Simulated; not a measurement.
# From the elastic tensor of AlN to moduli and sound speeds

The calculation used an electronic-structure code, DFT PBEsol, scalar-relativistic, plane waves, PAW. Settings: 420 eV plane-wave cutoff, Γ-centred 12×12×6 mesh, fixed occupations. No spin polarisation.

It takes space group P6_3mc (No. 186, hexagonal). The conventional cell has a = 3.114 Å, b = 3.114 Å, c = 4.983 Å, α = 90.00°, β = 90.00°, γ = 120.00°. Around Al (site symmetry 3m) lie 4 N at 1.89 to 1.90 Å. N (site symmetry 3m) is surrounded by 4 Al at 1.89 to 1.90 Å.

Relaxed-ion constants (GPa, on the Cartesian axes of the calculation):
C11 = 378.4, C12 = 136.2, C13 = 106.6, C22 = 378.4, C23 = 106.6, C33 = 353.1, C44 = 111.0, C55 = 111.0, C66 = 121.1 GPa; the others vanish.

Density 3.253 g/cm³; 4 atoms in 41.84 Å³.

The values that follow are for a polycrystal of randomly turned grains, by Hill's mean where one number stands.

With S = C⁻¹: B_V = (C11+C22+C33+2(C12+C13+C23))/9, G_V = (C11+C22+C33−C12−C13−C23+3(C44+C55+C66))/15, 1/B_R = S11+S22+S33+2(S12+S13+S23), 15/G_R = 4(S11+S22+S33−S12−S13−S23)+3(S44+S55+S66); Hill is their mean. Then v_l = √((B+4G/3)/ρ), v_t = √(G/ρ), v_m = [(2/v_t³+1/v_l³)/3]^(−1/3) and Θ = (ħ/k_B)·v_m·(6π²n/V)^(1/3) for n atoms in the volume V; E = 9BG/(3B+G), ν = (3B−2G)/(2(3B+G)) and A^U = 5G_V/G_R + B_V/B_R − 6.

- Bulk modulus, Voigt / Reuss / Hill: 200.9 / 200.1 / 200.5 GPa
- Shear modulus, Voigt / Reuss / Hill: 119.3 / 118.7 / 119.0 GPa
- Young's modulus: 298 GPa
- Poisson ratio: 0.252
- Pugh ratio B/G: 1.68
- Universal anisotropy index: 0.03
- Longitudinal and transverse sound speeds: 10508 and 6049 m/s
- Debye temperature from the mean sound speed: 914 K

Cost: 1 run of about 3.5 core-minutes, on Arm Neoverse V2 (shared hosts).

AlN comes out stiff in both compression and shear, as expected for a three-dimensional network of short, strongly polar covalent Al–N bonds. The directional bonding resists changes of bond angle as well as bond length, which keeps the shear modulus high. Together with the light atoms, this gives the fast sound and the high Debye temperature.

The crystal is nearly isotropic elastically, though not exactly so: C33 lies below C11, and C44 below C66. The softer axial response probably reflects the freedom of the Al and N sublattices to shift against each other along the polar axis, which relieves part of the strain. The Pugh ratio of 1.68 falls on the brittle side of the customary border, but only narrowly, and it says nothing direct about fracture or dislocation motion. Since AlN is piezoelectric, acoustic waves that carry a longitudinal electric field would travel somewhat faster than these purely elastic constants imply.
